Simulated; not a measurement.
# Several inputs for SiS2

Cell: a computed structure from the Materials Project (it need not be an observed phase).

Space group P2_1/c (No. 14); a = 6.4240, b = 7.9469, c = 5.8796 Å, β = 104.07°.

```
site  Wyckoff  site symmetry       x       y       z
  Si       4e              1  0.1166  0.3645  0.6126
  S5       4e              1  0.2214  0.6032  0.5144
  S9       4e              1  0.2423  0.1464  0.4842
```

One atom of each set is listed.

Reference run. All values are calculated (DFT, PBE, plane waves and PAW, scalar-relativistic, 420 eV cutoff, Γ-centred 5×4×5 k-points, Fermi–Dirac smearing 0.02 eV), not measured.

It gives V_zz (10²¹ V/m²) S9 -13.77 (η 0.76), Si 0.70 (η 0.64), among others. Each of these runs changes the input as listed (caps on SCF iterations aside):

A. scf.lower_state_search: not typed → light; scf.initial_density.chi_scale: not typed → 0.1
B. hamiltonian.hubbard: not typed → {sites: [{species: Si, l: p, u_eff: 20.0}]}

Q: Which of these changes matter for the gradients?

A: 

```tsv
run	S9 V_zz (η)	Si V_zz (η)	largest change of a gradient tensor, all atoms	note
A	-13.77 (0.76)	0.70 (0.64)	0.00	converged
B	-12.70 (0.49)	2.19 (0.47)	4.44	converged
```

Run B moves them most, on S5 (V_zz from -12.97 to -10.60); against its own size the tensor moves most on Si among sites above 0.3 (by 1.50, V_zz from 0.70 to 2.19). Run B holds an enormous U, so its numbers aren't properties of the crystal.

On the reference run: The largest force is 0.3 eV/Å, so the atoms aren't at the calculated equilibrium and relaxing them would move these values.

Timing: 3 timed runs behind this (inputs of 12 atoms) took 19 to 27 s of wall time each, on one thread of Intel Xeon 6975P-C (Granite Rapids). Launch command: `dft run input.yaml --threads 1 --pin off --max-ram 2560MiB --backend cpu --events-out ev --progress --plain --runs-dir out`. The hosts were shared with other jobs. The program was a development build.
